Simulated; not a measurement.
Ga$_{2}$Se$_{3}$: V on a Ga site

Method: DFT PBEsol, scalar-relativistic, plane waves, PAW. Settings: 420 eV cutoff, 2×2×2 k-mesh, Gaussian smearing of 0.01 eV, collinear spin.

Host crystal, relaxed:

```cif
data_structure
_symmetry_space_group_name_H-M 'P 1'
_symmetry_Int_Tables_number 1
_cell_length_a 6.6715
_cell_length_b 6.6715
_cell_length_c 6.6715
_cell_angle_alpha 146.665
_cell_angle_beta 60.610
_cell_angle_gamma 130.941
_cell_volume 122.11
loop_
_atom_site_label
_atom_site_type_symbol
_atom_site_fract_x
_atom_site_fract_y
_atom_site_fract_z
_atom_site_occupancy
Ga1 Ga 0.66995 0.00977 0.66017 1
Ga2 Ga 0.34960 0.00977 0.33983 1
Se1 Se 0.38603 0.22993 0.15610 1
Se2 Se 0.07383 0.22993 0.84390 1
Se3 Se 0.77060 0.27060 0.50000 1
```

Supercell of 45 atoms, rows in host cell vectors: 0 3 3; -1 0 -1; -1 -3 -1. Atoms relax at the host's cell, keeping the symmetry that the supercell leaves at the site. The cell is small, so energies carry finite-size errors of tenths of an eV. The host's Kohn–Sham gap is 0.51 eV. Atoms are taken from and returned to the elements' standard states.

Defect: V on a Ga site set at (0.670, 0.010, 0.660) of the host cell. Before relaxation its nearest neighbours are 1 Se at 2.34 Å, 1 Se at 2.44 Å, 2 Se at 2.46 Å.

| charge | E_f at the valence band top (eV) | moment (μB) | largest move (Å) | atoms near the site |
| --- | --- | --- | --- | --- |
| 0 | 0.74 | 2.00 | 0.14 | 1 Se at 2.31 Å, 1 Se at 2.41 Å, 2 Se at 2.42 Å |

Cost: 5 of the runs behind this took 1.5 s to 8.1 min of wall time each (median 6.6 s), on 1 to 4 threads of Arm Neoverse V2 or Intel Xeon 6975P-C (Granite Rapids), where recorded. For example: PBEsol single point, 48 s on 4 threads; PBEsol relaxation, 8.1 min on 4 threads. Each time covers all that its run computed. Some machines were shared with other jobs. The program was a development build.
